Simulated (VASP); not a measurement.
Input of a VASP 6.6.1 run:

The input POSCAR:

```
AgI
1.0
    0.0000000000      3.0845000000      3.0845000000
    3.0845000000      0.0000000000      3.0845000000
    3.0845000000      3.0845000000      0.0000000000
I Ag
1 1
Direct
    0.5000000000      0.5000000000      0.5000000000
    0.0000000000      0.0000000000      0.0000000000
```

Contents of INCAR.step1:

```
ALGO = Normal
EDIFF = 1E-5
ENCUT = 520
GGA = PE
ISIF = 2
ISMEAR = 0
ISPIN = 2
LASPH = True
LCHARG = False
LMAXMIX = 4
LORBIT = 11
LREAL = False
LWAVE = True
MAGMOM = 0.5 0
NBANDS = 20
NELM = 150
PREC = Accurate
SIGMA = 0.01
```

File INCAR.step2:

```
AEXX = 0.25
ALGO = Normal
EDIFF = 1E-7
ENCUT = 520
HFRCUT = -1
ISIF = 2
ISMEAR = 0
ISPIN = 2
ISTART = 1
IVDW = 13
LASPH = True
LCHARG = False
LHFCALC = True
LMAXMIX = 4
LMIXTAU = True
LORBIT = 11
LREAL = False
LWAVE = False
MAGMOM = 0.5 0
METAGGA = R2SCAN
NBANDS = 20
NELM = 150
PREC = Accurate
PRECFOCK = Normal
SIGMA = 0.01
VDW_A1 = 0.4778
VDW_A2 = 5.8779
VDW_S6 = 1.0
VDW_S8 = 0.8992
```

KPOINTS

```
k-points
0
Gamma
  4 4 4
```

Potentials or basis: VASP PAW PBE potentials, release 64 (I, Ag).

Run with:

```bash
$ cat potpaw_PBE.64/I/POTCAR potpaw_PBE.64/Ag/POTCAR > POTCAR
$ cp INCAR.step1 INCAR
$ mpirun -np 1 vasp_std > vasp.out
$ cp INCAR.step2 INCAR
$ mpirun -np 1 vasp_std > vasp.out
```

Q: What does it give for the pressure?

A: -1.4 GPa.

Q: Estimate the net moment.

A: 0.00 μB per cell.

Q: Estimate the band gap on the k mesh.

A: 2.92 eV, indirect (least direct gap 4.45 eV).

Caveat: the k mesh is coarse (spacing up to 0.44 Å⁻¹), so the values aren't converged, least of all with exact exchange; the PAW data sets were made with another functional, which shifts forces and pressure a little; spin-orbit coupling is left out, which moves the levels of the heavy elements. A k mesh can miss the band edges.

Timing: the r2SCAN0+D4 single point behind this (2 atoms in its input) took 43 min of wall time on one MPI rank of Intel Xeon Platinum 8488C (Sapphire Rapids). The host was shared, so the time is rough.
